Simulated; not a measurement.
**TiO: how settings move the results**

An exercise on one series of results from a longer session: the logs are not shown, and one member is left open.

Program: an electronic-structure code. Level of theory: DFT PBE, scalar-relativistic, plane waves, PAW. These are calculated values, not measurements.

4 further runs of the same task are left out: 3 for a known fault of the program, 1 set aside as unsound or not needed. Runs told in other sessions of the task aren't counted.

### The starting structure

It takes space group C2/m (No. 12, monoclinic). Conventional cell: a = 9.340 Å, b = 4.142 Å, c = 5.855 Å, α = 90.00°, β = 107.53°, γ = 90.00°. Ti (site symmetry 2/m) has 4 O at 2.03 to 2.23 Å in its first shell of neighbours. Ti (site symmetry m) has 5 O at 1.95 to 2.17 Å in its first shell of neighbours. Ti (site symmetry m) has 5 O at 2.07 to 2.11 Å in its first shell of neighbours. Around O (site symmetry m) lie 5 Ti at 1.95 to 2.23 Å. O (site symmetry m) has 5 Ti at 2.03 to 2.17 Å in its first shell of neighbours. O (site symmetry 2/m) has 4 Ti at 2.04 to 2.07 Å in its first shell of neighbours.

As a file:

```cif
data_structure
_symmetry_space_group_name_H-M 'P 1'
_symmetry_Int_Tables_number 1
_cell_length_a 5.1086
_cell_length_b 5.1086
_cell_length_c 5.8550
_cell_angle_alpha 105.983
_cell_angle_beta 105.983
_cell_angle_gamma 47.832
_cell_volume 107.99
loop_
_atom_site_label
_atom_site_type_symbol
_atom_site_fract_x
_atom_site_fract_y
_atom_site_fract_z
_atom_site_occupancy
Ti1 Ti 0.00000 0.00000 0.50000 1
Ti2 Ti 0.33600 0.33600 0.16400 1
Ti3 Ti 0.66400 0.66400 0.83600 1
Ti4 Ti 0.34000 0.34000 0.66660 1
Ti5 Ti 0.66000 0.66000 0.33340 1
O1 O 0.18100 0.18100 0.32400 1
O2 O 0.81900 0.81900 0.67600 1
O3 O 0.16500 0.16500 0.81900 1
O4 O 0.83500 0.83500 0.18100 1
O5 O 0.50000 0.50000 0.00000 1
```

The structure comes from the Crystallography Open Database; it is used as listed.

### The base input

input.yaml reads:

```yaml
crystal:
  lattice:
    - [4.669998468, -2.071, 0.0]
    - [4.669998468, 2.071, 0.0]
    - [-1.763559176, 0.0, 5.583089112]
  atoms:
    - { symbol: Ti, position: [0.0, 0.0, 0.5] }
    - { symbol: Ti, position: [0.336, 0.336, 0.164] }
    - { symbol: Ti, position: [0.664, 0.664, 0.836] }
    - { symbol: Ti, position: [0.34, 0.34, 0.6666] }
    - { symbol: Ti, position: [0.66, 0.66, 0.3334] }
    - { symbol: O, position: [0.181, 0.181, 0.324] }
    - { symbol: O, position: [0.819, 0.819, 0.676] }
    - { symbol: O, position: [0.165, 0.165, 0.819] }
    - { symbol: O, position: [0.835, 0.835, 0.181] }
    - { symbol: O, position: [0.5, 0.5, 0.0] }
basis:
  ecutwfc: 420
kpoints:
  mp_grid: { grid: [10, 10, 6] }
hamiltonian:
  xc: pbe
scf:
  occupations: { method: gaussian, width: 0.1 }
output:
  forces: true
  stress: true
  eigenvalues: true
  populations: true
```

It was run beforehand and gave: -1534.7822 eV/atom at zero smearing, pressure 2.29 GPa, largest force 2.024 eV/Å, no gap on the mesh, in 7 SCF cycles and 84 s.

Set-up of the first run:

input.yaml reads:

```yaml
crystal:
  lattice:
    - [4.669998468, -2.071, 0.0]
    - [4.669998468, 2.071, 0.0]
    - [-1.763559176, 0.0, 5.583089112]
  atoms:
    - { symbol: Ti, position: [0.0, 0.0, 0.5] }
    - { symbol: Ti, position: [0.336, 0.336, 0.164] }
    - { symbol: Ti, position: [0.664, 0.664, 0.836] }
    - { symbol: Ti, position: [0.34, 0.34, 0.6666] }
    - { symbol: Ti, position: [0.66, 0.66, 0.3334] }
    - { symbol: O, position: [0.181, 0.181, 0.324] }
    - { symbol: O, position: [0.819, 0.819, 0.676] }
    - { symbol: O, position: [0.165, 0.165, 0.819] }
    - { symbol: O, position: [0.835, 0.835, 0.181] }
    - { symbol: O, position: [0.5, 0.5, 0.0] }
basis:
  ecutwfc: 420
kpoints:
  mp_grid: { grid: [1, 1, 1] }
hamiltonian:
  xc: pbe
scf:
  occupations: { method: gaussian, width: 0.1 }
output:
  forces: true
  stress: true
  eigenvalues: true
```

Command:

```console
$ dft run input.yaml --threads 2 --pin off --max-ram 5120MiB --backend cpu --events-out ev --progress --plain --runs-dir out
```

Among the steps run: K-point mesh: 1×1×1; K-point mesh: 2×2×1; K-point mesh set to 2×2×2; K-point mesh: 4×4×2; K-point mesh: 4×4×4; K-point mesh set to 6×6×4; K-point mesh set to 8×8×6; K-point mesh set to 10×10×8; K-point mesh set to 12×12×8; K-point mesh set to 14×14×10.

One table of the session follows, with a row left open; its other results are not shown here.

```
    mesh  ΔE (meV/atom)  pressure (GPa)  largest change of a force component (eV/Å)
   1×1×1            597           13.94                                       1.800
   2×2×1           18.4            2.89                                       1.292
   2×2×2              ?               ?                                           ?
   4×4×2          -3.43            2.26                                       0.143
   4×4×4          -0.26            2.27                                       0.064
   6×6×4           0.67            2.30                                       0.029
   8×8×6           0.01            2.29                                       0.013
 10×10×6          -0.06            2.29                                       0.006
 10×10×8           0.04            2.29                                       0.003
 12×12×8           0.08            2.29                                       0.002
14×14×10           0.00            2.29                                       0.000
```

Q: Estimate the row for 2×2×2 from the others.

As computed: ΔE (meV/atom): 13.6; pressure (GPa): 2.68; largest change of a force component (eV/Å): 0.472. In the column «ΔE (meV/atom)» it lies between 6×6×4 (0.67) and 2×2×1 (18.4).

Caveats from the session: The error changes sign along the series, since a k mesh isn't variational, and a metal needs dense meshes to resolve its Fermi surface. The listed cell is far from this method's equilibrium (2.3 GPa, forces up to 2.02 eV/Å), so its values are not those of the relaxed crystal. The final runs have no spin polarisation, so a magnetic state may lie lower.

Timing: 11 of the runs behind this (PBE single point; inputs of 10 atoms) needed 2.8 s to 3.4 min of wall time each (median 20 s), on 2 threads of Intel Xeon at 2.5 GHz (Skylake/Cascade Lake). The hosts were shared with other jobs. The program was a development build.
